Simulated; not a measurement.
## ZrOs under compression and expansion

Space group Pm-3m (No. 221). a = 3.263 Å, b = 3.263 Å, c = 3.263 Å, α = 90.00°, β = 90.00°, γ = 90.00°
```json
{"atom": "Zr", "site": "1b", "symmetry": "m-3m", "x": "0.5000", "y": "0.5000", "z": "0.5000"}
{"atom": "Os", "site": "1a", "symmetry": "m-3m", "x": "0.0000", "y": "0.0000", "z": "0.0000"}
```

The runs use the primitive cell with vectors (3.263, 0.000, 0.000), (0.000, 3.263, 0.000), (0.000, 0.000, 3.263) Å, to which the k mesh refers.

The cell is COD entry 1523503, as deposited and not checked against the literature; nothing was relaxed.

Spin–orbit coupling is left out, though it moves levels of the heavy atoms by tenths of an eV or more.

Methods: DFT, PBE, all-electron LAPW, scalar-relativistic; DFT, PBE, PAW with the program's default frozen-core files, scalar-relativistic.

For LAPW: a Γ-centred 13×13×13 k mesh, Fermi–Dirac smearing of 0.03 eV, basis error target 0.25 meV/atom, no spin polarisation. PAW takes a cutoff of 420 eV at this cell. The runs share mesh, smearing and spin set-up. Plane-wave (PAW) pressures include the program's estimate of the Pulay term.

The cell above is scaled evenly, with fractional coordinates and shape held.

```
V/V(cell)  V (Å³/atom)  P, LAPW (GPa)  P, PAW (GPa)
   0.9500       16.502              ?             ?
   0.9750       16.937           9.81          9.81
   1.0000       17.371           3.86          3.85
   1.0250       17.805          -1.38         -1.39
   1.0500       18.239          -6.00         -6.01
```

Fill in the row V/V(cell) = 0.9500.

P, LAPW (GPa) = 16.54, P, PAW (GPa) = 16.54.

What do Birch–Murnaghan fits to the pressures give?

LAPW: V0 = 17.69 Å³/atom, B0 = 207 GPa, B0′ = 4.1; PAW: V0 = 17.68 Å³/atom, B0 = 208 GPa, B0′ = 4.1.

PAW's V0 lies 0.00 % from the all-electron value and its B0 0.1 %. Symmetry fixes shape and coordinates here, so this is the relaxed modulus.

Time and hardware: 10 timed runs behind this (inputs of 2 atoms) needed 2.8 to 34 s of wall time each (median 16 s), on one thread of Intel Xeon 6975P-C (Granite Rapids). Launch command: `dft run input.yaml --threads 1 --pin off --max-ram 2048MiB --backend cpu --events-out ev --progress --plain --runs-dir out`. The hosts were shared, so the times are rough. The program was a development build.
